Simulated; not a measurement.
**MnI2 under changes of volume**

One of the cells (34.071 Å³/atom); the others are scaled copies at fixed shape and fractional positions:

```
I Mn
1.0
     4.16000    0.00000    0.00000
    -2.08000    3.60267    0.00000
     0.00000    0.00000    6.82000
I Mn
2 1
Cartesian
  2.0800 1.2009 5.1150
  0.0000 2.4018 1.7050
  0.0000 0.0000 0.0000
```

| Property | Result |
| --- | --- |
| Program | unnamed code |
| Functional | PBEsol |
| Potentials or basis | all-electron LAPW, scalar-relativistic |
| Cutoff | 190 eV (chosen from the basis error) |
| Basis error allowed | 0.002 eV/atom |
| k mesh | 7 × 7 × 4 |
| Occupations | fermi-dirac, width 0.05 eV |
| Spin | collinear spin, ferromagnetic start |
| Starting moments | [0.0, 0.0, 4.0] μB |

```tsv
volume (Å³/atom)	energy over the lowest point (meV/atom)	pressure (GPa)	gap on the mesh (eV)	largest force (eV/Å)
32.026	0.00	-0.6	0.89	0.261
32.708	4.23	-1.3	0.98	0.359
33.389	11.23	-1.9	1.05	0.449
34.071	20.69	-2.5	1.12	0.532
34.752	32.32	-3.0	1.18	0.609
35.433	45.88	-3.4	1.24	0.680
36.115	?	?	?	?
```

Task: What does the run at 36.115 Å³/atom give?

Result: Energy over the lowest point 61.16 meV/atom; pressure -3.8 GPa; gap on the mesh 1.30 eV; largest force 0.745 eV/Å.

Worked out: A Birch-Murnaghan fit of order 3 (a polynomial in V^(-2/3)) to the other rows has its minimum at 31.46 Å³/atom, just outside them, with B0 = V·E''(V) = 37 GPa and B' = 4.5 at fixed shape and positions, which overstates the stiffness. It gives 61.17 meV/atom at 36.115 Å³/atom, against the run's 61.16, and -dE/dV = -3.8 GPa, against -3.8. A parabola through the other rows of the gap, of slope 2.5 eV per unit of ln V there, extrapolates to 1.29 eV, against the run's 1.30.

Energies are extrapolated to zero smearing.

Caveats: spin-orbit coupling is left out, which moves the levels of the heavy elements; an odd mesh through Γ misses points on the zone boundary, where band edges often lie; the cell's inner coordinates are idealised or old, which leaves forces on the atoms; this functional lacks dispersion, which binds the layers, so the pressure and a relaxed spacing across them are unreliable.

Timing: 7 timed runs behind this (PBEsol single point; inputs of 3 atoms) took 13 to 17 s of wall time each (median 15 s), on 4 threads of Intel Xeon Platinum 8259CL (Skylake/Cascade Lake). Launch command: `dft run input.yaml --threads 4 --pin off --max-ram 12288MiB --backend cpu --events-out ev --progress --plain --runs-dir out`. The hosts were shared, so the times are rough. The program was a development build.
